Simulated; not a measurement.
# Relaxation: Ba$_{2}$NaReO$_{6}$

The input file (plane waves):

```yaml
crystal:
  lattice:
    - [0.0, 4.101819, 4.101819]
    - [4.101819, 0.0, 4.101819]
    - [4.101819, 4.101819, 0.0]
  atoms:
    - { symbol: Na, position: [0.5, 0.5, 0.5] }
    - { symbol: Ba, position: [0.25, 0.25, 0.25] }
    - { symbol: Ba, position: [0.75, 0.75, 0.75] }
    - { symbol: Re, position: [0.0, 0.0, 0.0] }
    - { symbol: O, position: [0.776, 0.224, 0.224] }
    - { symbol: O, position: [0.224, 0.776, 0.224] }
    - { symbol: O, position: [0.224, 0.776, 0.776] }
    - { symbol: O, position: [0.776, 0.224, 0.776] }
    - { symbol: O, position: [0.224, 0.224, 0.776] }
    - { symbol: O, position: [0.776, 0.776, 0.224] }
  symmetry: { tolerance: 0.0003 }
kpoints:
  mp_grid: { grid: [6, 6, 6], shift: [0, 0, 0] }
magnetization:
  spin_polarized: false
scf:
  occupations: { method: fermi_dirac }
  lower_state_search: "off"
hamiltonian:
  pseudopotentials: { kind: paw }
  xc: r2scan
basis:
  ecutwfc: 500
  fft_grid_basis: typed
relax:
  max_steps: 80
  f_tol: 0.03
output:
  forces: true
  stress: true
  eigenvalues: true
  bader: true
  populations: true
  elf: true
  write_potential: true
  volumetric_format: npy
  dos:
    e_range: [-12, 8]
    de: 0.05
    projected: { site_lists: { Ba: [Ba], Na: [Na], O: [O], Re: [Re] } }
checkpoint:
  read: saved_state
```

Launch command:

```bash
dft run input.yaml --threads 2 --pin off --max-ram 2560MiB --backend cpu --events-out ev --progress --plain --runs-dir out
```

Origin of the cell: a database entry, scaled a little.

The smearing width isn't typed, so it takes its default of 0.1 eV.

The saved state is a converged single point of the same cell.

Steps:

```tsv
step	ΔF (meV/atom)	max force component (eV/Å)	SCF iterations	step was
1	0.0	1.475	6	accepted
2	-13.8	0.018	5	accepted
3	-13.8	0.019	4	accepted
```

Step 1, with forces in eV/Å:

```xyz
10
Lattice="0.000 4.102 4.102 4.102 0.000 4.102 4.102 4.102 0.000" Properties=species:S:1:pos:R:3:forces:R:3 pbc="T T T" step=1
Na    4.102    4.102    4.102    0.000    0.000    0.000
Ba    2.051    2.051    2.051    0.000    0.000    0.000
Ba    6.153    6.153    6.153    0.000    0.000    0.000
Re    0.000    0.000    0.000    0.000    0.000    0.000
O     1.838    4.102    4.102    1.475    0.000    0.000
O     4.102    1.838    4.102    0.000    1.475    0.000
O     6.366    4.102    4.102   -1.475    0.000    0.000
O     4.102    6.366    4.102    0.000   -1.475    0.000
O     4.102    4.102    1.838    0.000    0.000    1.475
O     4.102    4.102    6.366    0.000    0.000   -1.475
```

Step 2, with forces in eV/Å:

```xyz
10
Lattice="0.000 4.102 4.102 4.102 0.000 4.102 4.102 4.102 0.000" Properties=species:S:1:pos:R:3:forces:R:3 pbc="T T T" step=2
Na    4.102    4.102    4.102    0.000    0.000    0.000
Ba    2.051    2.051    2.051    0.000    0.000    0.000
Ba    6.153    6.153    6.153    0.000    0.000    0.000
Re    0.000    0.000    0.000    0.000    0.000    0.000
O     1.869    4.102    4.102    0.018    0.000    0.000
O     4.102    1.869    4.102    0.000    0.018    0.000
O     6.335    4.102    4.102   -0.018    0.000    0.000
O     4.102    6.335    4.102    0.000   -0.018    0.000
O     4.102    4.102    1.869    0.000    0.000    0.018
O     4.102    4.102    6.335    0.000    0.000   -0.018
```

Step 3, with forces in eV/Å:

```xyz
10
Lattice="0.000 4.102 4.102 4.102 0.000 4.102 4.102 4.102 0.000" Properties=species:S:1:pos:R:3:forces:R:3 pbc="T T T" step=3
Na    4.102    4.102    4.102    0.000    0.000    0.000
Ba    2.051    2.051    2.051    0.000    0.000    0.000
Ba    6.153    6.153    6.153    0.000    0.000    0.000
Re    0.000    0.000    0.000    0.000    0.000    0.000
O     1.869    4.102    4.102    0.019    0.000    0.000
O     4.102    1.869    4.102    0.000    0.019    0.000
O     6.335    4.102    4.102   -0.019    0.000    0.000
O     4.102    6.335    4.102    0.000   -0.019    0.000
O     4.102    4.102    1.869    0.000    0.000    0.019
O     4.102    4.102    6.335    0.000    0.000   -0.019
```

```
Free energy lowered by  : 13.8 meV/atom
Final pressure          : 3.51 GPa
Relaxation steps listed : 3
```

Caveats: no spin-orbit coupling, though heavy elements are present; the SCF threshold is looser than advised for a stress; the relaxation held the start's symmetry, so the end may be a saddle point.

It ran for 44 s of wall time on 2 CPU thread(s) of a shared host, from a saved density.
